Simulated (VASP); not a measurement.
KCrO2 under changes of volume

One of the cells (12.206 Å³/atom); the others are scaled copies at fixed shape and fractional positions:

```xyz
4
Lattice="1.5322 0.8846 6.0036 -1.5322 0.8846 6.0036 0.0000 -1.7692 6.0036" Properties=species:S:1:pos:R:3 pbc="T T T"
Cr    0.0000    0.0000    9.0053
K     0.0000    0.0000    0.0000
O     0.0000    0.0000   13.9745
O     0.0000    0.0000    4.0362
```

- Program: VASP 6.6.1
- Functional: PBE
- Potentials or basis: VASP PAW PBE potentials, release 64 (Cr_pv, K_sv, O)
- Cutoff: 520 eV
- k mesh: 10 × 10 × 10
- Occupations: fermi-dirac, width 0.05 eV
- Spin: collinear spin, ferromagnetic start
- Starting moments: [3.0, 0.0, 0.0, 0.0] μB

```tsv
volume (Å³/atom)	energy over the lowest point (meV/atom)	pressure (GPa)	gap on the mesh (eV)	largest force (eV/Å)
11.249	?	?	?	?
11.488	28.01	11.0	1.06	0.142
11.727	13.98	7.5	1.14	0.002
12.206	0.46	1.4	1.28	0.256
12.445	0.00	-1.1	1.35	0.368
12.685	3.17	-3.4	1.42	0.472
```

Q: What does the run at 11.249 Å³/atom give?

A: Energy over the lowest point 47.62 meV/atom; pressure 14.9 GPa; gap on the mesh 0.97 eV; largest force 0.298 eV/Å.

Worked out: A Birch-Murnaghan fit of order 3 (a polynomial in V^(-2/3)) to the other rows has its minimum at 12.35 Å³/atom with B0 = V·E''(V) = 130 GPa and B' = 4.7 at fixed shape and positions, which overstates the stiffness. It gives 47.66 meV/atom at 11.249 Å³/atom, against the run's 47.62, and -dE/dV = 15.2 GPa, against 14.9. A straight line through the other rows of the gap, of slope 3.61 eV per unit of ln V, extrapolates to 0.99 eV, against the run's 0.97.

Energies are extrapolated to zero smearing.

Caveats: a cell with one magnetic atom can't hold antiferromagnetic order, which such compounds often take.

A mesh can miss the band edges.

Cost: 6 timed runs behind this (PBE equation of state; inputs of 4 atoms) took 6.3 to 6.8 min of wall time each (median 6.6 min), on one MPI rank of Intel Xeon 6975P-C (Granite Rapids). Launch command: `mpirun -np 1 vasp_std > vasp.out`. The hosts were shared with other jobs.
